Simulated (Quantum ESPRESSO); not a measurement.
The system is NbRu3.

```xyz
4
Lattice="3.8851 0.0000 0.0000 0.0000 3.8851 0.0000 0.0000 0.0000 3.8851" Properties=species:S:1:pos:R:3 pbc="T T T"
Ru    1.9426    0.0000    1.9426
Ru    1.9426    1.9426    0.0000
Ru    0.0000    1.9426    1.9426
Nb    0.0000    0.0000    0.0000
```

The cell comes from a database or a generator and needn't be the stable form of this composition.

* Program: Quantum ESPRESSO 7.5
* Task: single point
* Functional: PBE
* Potentials or basis: SSSP 1.3 efficiency PBE
* Cutoff: 816 eV
* Density cutoff: 5987 eV
* k mesh: 7 × 7 × 7
* Occupations: fermi-dirac, width 0.05 eV
* Spin: no spin polarisation

On this cell: pressure 1.7 GPa; largest force zero by symmetry; band gap on the k mesh none (metal or under the smearing width).

The same run follows on a disturbed copy (atoms moved at random, drawn with an rms of 0.05 Å):

```
CELL_PARAMETERS angstrom
3.88511 0.00000 0.00000
0.00000 3.88511 0.00000
0.00000 0.00000 3.88511
ATOMIC_POSITIONS crystal
Ru 0.49800 0.99924 0.49832
Ru 0.50526 0.50750 0.98944
Ru 0.99409 0.49749 0.48951
Nb 0.00130 0.97752 0.99696
```

Problem. What does the disturbed cell give?

Solution. The energy (extrapolated to zero smearing) moves by +13.3 meV/atom; pressure 2.4 GPa; largest force 0.769 eV/Å; band gap on the k mesh none (metal or under the smearing width).

Forces in eV/Å, atoms in the order of the input:
```
Ru   0.021  0.135 -0.202
Ru  -0.274 -0.650  0.131
Ru   0.229 -0.247  0.160
Nb   0.024  0.763 -0.089
```

Stress tensor (GPa, compression positive):
```
 2.44  0.21 -0.02
 0.21  2.42 -0.33
-0.02 -0.33  2.44
```

Timing: of two timed runs behind this (PBE single point; inputs of 4 atoms), the shorter needed 46 s of wall time and the longer 6.3 min, on one thread of Arm Neoverse V2. Launch command of the longer: `OMP_NUM_THREADS=1 pw.x -in pw.in > pw.out`. The hosts were shared, so the times are rough.
